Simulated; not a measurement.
The system is CaAl2Ge2.

```xyz
5
Lattice="4.1759 0.0000 0.0000 -2.0880 3.6164 0.0000 0.0000 0.0000 7.1767" Properties=species:S:1:pos:R:3 pbc="T T T"
Ge    2.0747    1.2006    5.2547
Ge    0.0179    2.4230    1.8771
Ca    0.0439   -0.0028   -0.0179
Al    2.0873    1.2370    2.6570
Al   -0.0442    2.3984    4.5117
```

The cell isn't the ideal one: atoms moved at random, drawn with an rms of 0.05 Å.

A run of the program on this cell left the log below. Logs are shortened: lines on timing, memory, paths and dates and some standing lists are left out, and cuts for length are marked.

```text
Warning: RAYON_NUM_THREADS=2 ignored (pool sized by the plan → 2); use --threads N
Engine: dft, aarch64-unknown-linux-gnu
Pseudopotentials: kind: paw
Pseudopotential: Ge, paw, valence charge 14, recommended cutoff 420 eV (normal), Ge.paw
Pseudopotential: Ca, paw, valence charge 10, recommended cutoff 420 eV (normal), Ca.paw
Pseudopotential: Al, paw, valence charge 3, recommended cutoff 420 eV (normal), Al.paw
Functional definition: PBE
  parameter kappa = 0.804
  parameter beta = 0.06672455060314922
  exchange = pbe_x(kappa = kappa, mu = beta*pi^2/3)
  correlation = pbe_c(beta = beta)
Crystal: 5 atoms, lattice volume = 108.382 Å³
Basis set: ecut = 420 eV, 2057 PW (Γ), exchange–correlation on 60×60×96 points (8 copies of the dense FFT grid, shifted against one another)
Bands: 27, of which v1, the nominal top of the filled ones, is band 22 counted from 1 (21 counted from 0)
Symmetry: 1 space group operations
Space group: P1 (ITA 1), of the structure as read, at distance tolerance 4.8e-5 Å
k-points: 99 of 196 (time reversal used)
Non-local potential: Ge, projectors of the file, l = 0: 2, l = 1: 2, l = 2: 3, l = 3: 1
Non-local potential: Ca, projectors of the file, l = 0: 3, l = 1: 2, l = 2: 2
Non-local potential: Al, projectors of the file, l = 0: 2, l = 1: 2, l = 2: 1
PAW form: soft (Blöchl's): semilocal exchange-correlation on the pseudo side does not see the compensation charge
PAW one-centre angular grid: Ge, 590 points (default); XC on 64 Gauss nodes
PAW one-centre angular grid: Ca, 110 points (default); XC on 64 Gauss nodes
PAW one-centre angular grid: Al, 110 points (default); XC on 64 Gauss nodes
Initial density: superposition of atomic densities (neutral atoms: chi_scale 0, normalization atom), corrected by the library's trained network
Initial wavefunctions: pseudopotential atomic-orbital guess
Functional: x = pbe(κ = 0.804, μ = 0.2195149727645171), c = pbe(β = 0.06672455060314922)
SCF iter   1: F=—  HF=-11483.762855 eV  |F-HF|=—  |Δ(HF+E_count)|=         —  Δρ=1.59e-3  dr2=3.52e-3  ethr=1.77e-3  ⟨swp⟩=8.1  Hψ=13666  notcnv=0
preconditioner: auto → Kerker (q_TF=auto, 2.348 Å⁻¹)  [metal: Δε(μ)=0.043 eV  Ē_g=6.795 eV  σ=0.050 eV  W_gap=0.21  n_scr=22 (ndim 8)  ℏωp=14.3 eV  f_vac=0.000  D(μ)=1.06/eV (n_scr^D=2)]
SCF iter   2: F=—  HF=-11483.763347 eV  |F-HF|=—  |Δ(HF+E_count)|=   4.93e-4  Δρ=1.06e-3  dr2=1.86e-3  ethr=8.00e-6  ⟨swp⟩=2.0  Hψ=4196  notcnv=0
SCF iter   3: F=—  HF=-11483.763197 eV  |F-HF|=—  |Δ(HF+E_count)|=   1.51e-4  Δρ=1.90e-4  dr2=6.74e-5  ethr=4.23e-6  ⟨swp⟩=2.0  Hψ=3441  notcnv=0
SCF iter   4: F=—  HF=-11483.763145 eV  |F-HF|=—  |Δ(HF+E_count)|=   5.11e-5  Δρ=1.05e-4  dr2=2.48e-5  ethr=1.53e-7  ⟨swp⟩=2.4  Hψ=4755  notcnv=0
SCF iter   5: F=—  HF=-11483.763147 eV  |F-HF|=—  |Δ(HF+E_count)|=   1.98e-6  Δρ=3.89e-5  dr2=3.80e-6  ethr=5.64e-8  ⟨swp⟩=2.0  Hψ=4729  notcnv=0
SCF iter   6: F=—  HF=-11483.763146 eV  |F-HF|=—  |Δ(HF+E_count)|=   1.20e-6  Δρ=1.84e-5  dr2=9.22e-7  ethr=8.63e-9  ⟨swp⟩=2.0  Hψ=4727  notcnv=0
SCF iter   7: F=—  HF=-11483.763146 eV  |F-HF|=—  |Δ(HF+E_count)|=   1.11e-7  Δρ=6.85e-6  dr2=2.51e-7  ethr=2.10e-9  ⟨swp⟩=2.1  Hψ=4671  notcnv=0
SCF iter   8: F=-11483.763146 eV  HF=-11483.763146 eV  |F-HF|=1.53e-8  |Δ(HF+E_count)|=   3.49e-8  Δρ=2.46e-6  dr2=2.72e-8  ethr=2.27e-10  ⟨swp⟩=5.4  Hψ=9214  notcnv=0
SCF 1 converged in 8 iterations: F = -11483.763146 eV  dr2 = 2.72e-8
  greatest PAW one-centre occupation: 0.998 electrons in one spin orbital (limit 2), on the Ge atom at site 1 (counted from 0), in its partial waves of l = 2
SCF converged after 8 iterations
Free energy (F): -11483.763146 eV
Harris-Foulkes:  -11483.763146 eV  (|F-HF|=1.53e-8)
Internal energy: -11483.754827 eV  (E = F + TS)
E sigma→0 (E₀):  -11483.758986 eV
Entropy (-TS):   -0.008319 eV (-1.664 meV/atom)
Fermi energy:    7.909051 eV
--- Per-component energies (eV) ---
  E_band       = -416.948559
  E_kinetic    = 548.271761
  E_local      = -6010.371115  (includes V_loc(G=0)·N_el)
  E_nonlocal   = 920.804157
  E_hartree    = 2591.099527
  E_xc         = -368.950297
  E_vxc        = -359.884508  (∫ρ·V_xc dr)
  E_paw        = -5832.639849  (= ΣΔE_a)
  E_vpaw       = -697.970188  (= ΣTr[D̂ρ^β])
  E_aug_tail   = 0.000672  (compensation charges beyond the density's cutoff)
  E_ewald      = -3331.969683
  E_smearing   = -0.008319  (= −TS)
  E_closure    = -0.000000  (closes the sum)
  Σ components = -11483.763146   (vs F -11483.763146, Δ=0.00e0)
--- Forces (eV/Å), atoms counted from 1 ---
  atom   1  Ge    -0.14346038    -0.05173217     0.40108916
  atom   2  Ge    -0.08927203     0.10335516    -0.21559701
  atom   3  Ca    -0.12546664     0.01837040     0.04441818
  atom   4  Al     0.10622770    -0.14777976    -0.09976505
  atom   5  Al     0.25196786     0.07778745    -0.13004382
  max |Σ_I F_I| component: 1.01e-4 eV/Å
--- Stress (GPa, compression-positive) ---
        1.751321       0.190460      -0.130154
        0.190460       1.159192      -0.200663
       -0.130154      -0.200661       0.799428
  P = ⅓ Tr σ = 1.2366 GPa (12.366 kbar)
--- Band table (eV; the first three rows and the last of 99) ---
  k-point 0: bands = ["-33.2650", "-16.0044", "-16.0002", "-15.9962", "-15.9784", "-15.9771", "-15.9558", "-15.9534", "-15.9484", "-15.9318", "-15.9291", "-14.3228", "-14.2578", "-14.2573", "-3.1161", "-1.2142", "2.6756", "6.5545", "6.6362", "7.7999", "8.1978", "8.2779", "8.6909", "9.4101", "10.1653", "10.2012", "10.2139"]
  k-point 1: bands = ["-33.2650", "-16.0045", "-16.0003", "-15.9962", "-15.9784", "-15.9771", "-15.9557", "-15.9533", "-15.9484", "-15.9318", "-15.9291", "-14.3229", "-14.2578", "-14.2573", "-3.0290", "-1.4473", "3.2225", "6.6625", "6.7459", "6.7615", "7.8528", "7.9302", "8.2680", "9.9062", "10.0774", "10.1558", "10.8886"]
  k-point 2: bands = ["-33.2650", "-16.0046", "-16.0004", "-15.9962", "-15.9784", "-15.9771", "-15.9556", "-15.9532", "-15.9484", "-15.9318", "-15.9291", "-14.3231", "-14.2578", "-14.2573", "-2.9200", "-1.6831", "4.0845", "5.5219", "6.8448", "6.9405", "7.5083", "7.5698", "8.2913", "9.8243", "9.9146", "10.0003", "11.4571"]
  k-point 98: bands = ["-33.2614", "-16.0052", "-15.9985", "-15.9937", "-15.9783", "-15.9773", "-15.9568", "-15.9517", "-15.9458", "-15.9311", "-15.9294", "-14.3145", "-14.3045", "-14.2766", "-1.7992", "-0.6066", "2.4611", "3.3376", "4.7895", "4.9724", "6.2203", "6.9009", "9.0082", "9.7043", "10.3554", "10.8709", "11.2457"]
```

Q: Write the input and the command behind it.

A: Single point with PBE, no spin polarisation. The files as run (others can give the same):

input.yaml
```yaml
crystal:
  lattice:
    - [4.1759, 0.0, 0.0]
    - [-2.08795, 3.6164354837, 0.0]
    - [0.0, 0.0, 7.1767]
  atoms:
    - { symbol: Ge, position: [0.662824, 0.331987, 0.732183] }
    - { symbol: Ge, position: [0.339287, 0.670002, 0.26155] }
    - { symbol: Ca, position: [0.010136, -0.000774, -0.002492] }
    - { symbol: Al, position: [0.670872, 0.342048, 0.37023] }
    - { symbol: Al, position: [0.321013, 0.663181, 0.628658] }
hamiltonian:
  xc: pbe
  pseudopotentials: { kind: paw }
kpoints:
  mp_grid: { grid: [7, 7, 4] }
scf:
  occupations: { method: fermi_dirac, width: 0.05 }
output:
  forces: true
  stress: true
  eigenvalues: true
```

Potentials or basis: built-in PAW.
Launch:
```sh
$ dft run input.yaml --threads 2 --pin off --max-ram 5120MiB --backend cpu --events-out ev --progress --plain --runs-dir out
```

Cost: the PBE single point behind this (5 atoms in its input) needed 15 s (wall time) on 2 threads of Arm Neoverse V1, with a peak memory of 0.49 GiB. The host was shared with other jobs. The program was a development build.
